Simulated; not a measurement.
Runs of the program on LaSe. It takes space group Fm-3m (No. 225, cubic). The conventional cell has a = 6.060 Å, b = 6.060 Å, c = 6.060 Å, α = 90.00°, β = 90.00°, γ = 90.00°. La (site symmetry m-3m) is surrounded by 6 Se at 3.03 Å. Se (site symmetry m-3m) is surrounded by 6 La at 3.03 Å.

| task | level | potentials or basis | spin | cell | k mesh | cutoff (eV) | pressure (GPa) | relaxed volume (Å³/atom) |
| --- | --- | --- | --- | --- | --- | --- | --- | --- |
| relaxation of cell and atoms | RPBE | all-electron LAPW, scalar-relativistic | off | relaxed | 8 × 8 × 8 | - | 0.0 | (a) |
| band structure | PBEsol | all-electron LAPW, scalar-relativistic | off | as given | 8 × 8 × 8 | 173 | -1.4 | - |
| relaxation of cell and atoms | revPBE | all-electron LAPW, scalar-relativistic | off | relaxed | 8 × 8 × 8 | - | 0.0 | 29.01 |
| relaxation of cell and atoms | PBEsol | all-electron LAPW, scalar-relativistic | off | relaxed | 8 × 8 × 8 | - | 0.0 | (b) |
| relaxation of cell and atoms | revPBE+D4 | all-electron LAPW, scalar-relativistic | off | relaxed | 8 × 8 × 8 | - | 0.0 | 27.61 |
| band structure | LDA | all-electron LAPW, relativistic spinors | SOC, no magnetisation | as given | 6 × 6 × 6 | 173 | -3.2 | - |

Alike in all rows: smearing fermi-dirac 0.05 eV; basis error allowed 0.001 eV/atom.

Question: Fill in the values left out.

Answer: (a) 29.24; (b) 27.29.

Caveats: the k mesh is thin for a metal, which can move the energy by tens of meV per atom (some runs).

Runs at the PBE level aren't shown here.

Wall-clock times with 2 atoms in the input: PBEsol band structure, 8.1 s; revPBE+D4 cell relaxation, 12 s; PBEsol cell relaxation, 15 s; revPBE cell relaxation, 16 s; RPBE cell relaxation, 17 s; LDA band structure with spin-orbit coupling, 49 s. They ran on 2 threads of Arm Neoverse V1 or Arm Neoverse V2. The times give a sense of scale, and aren't a controlled comparison. The hosts were shared, and the program was a development build.
